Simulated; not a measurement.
The system is CuO.

```xyz
4
Lattice="2.3056 -1.7296 0.0728 2.3158 1.7435 0.0481 -0.7081 -0.0390 5.1291" Properties=species:S:1:pos:R:3 pbc="T T T"
Cu    1.1008    0.8093    0.3341
Cu    1.1067   -0.5643    2.4735
O     1.8111   -0.4788    1.4095
O     1.8512    0.1962    3.6580
```

The cell isn't the ideal one: all atoms moved at random, sigma 0.25 Å a component, cell strained at random, sigma 0.03.

Base run:

```yaml
Program: an electronic-structure code
Functional: HSE06 form with a typed share of exact exchange
Potentials_or_basis: built-in PAW
Cutoff: "420 eV (not typed: the program's choice for these potentials)"
k_mesh: 6 × 6 × 3
Occupations: fermi-dirac, width 0.05 eV
Spin: no spin polarisation
```

Its results: band gap on the k mesh 0.04 eV, indirect (least direct gap 0.36 eV); pressure 94.1 GPa; largest force 42.115 eV/Å.

Q: The run is repeated on the same cell with these changes: share of exact exchange from 0.15 to 0. What comes out?

A: Band gap on the k mesh none (metal or under the smearing width); pressure 97.2 GPa; largest force 42.014 eV/Å.

Caveats: some runs use coarse meshes; the cell as given lies far from equilibrium; odd divisions of the mesh miss points on the zone boundary, where band edges often lie, so the gap on the mesh can be too wide (some runs); the PAW data sets come from PBE, with cores solved anew for the run's functional, which leaves a small shift of forces and pressure (some runs); forces of over 1 eV/Å show positions far from the minimum, so gaps and moduli don't describe the material at rest (some runs); the thresholds are loose for stress (some runs); the potentials were made for another functional, which shifts forces and pressure (some runs); the run has no spin polarisation (some runs).

A k mesh can miss the band edges.

Of two timed runs behind this (inputs of 4 atoms), the shorter took 5.9 s of wall time and the longer 86 s, on 2 threads of Arm Neoverse V1. Launch command: `dft run input.yaml --threads 2 --pin off --max-ram 5632MiB --backend cpu --events-out ev --progress --plain --runs-dir out`. The hosts were shared, and the program was a development build.
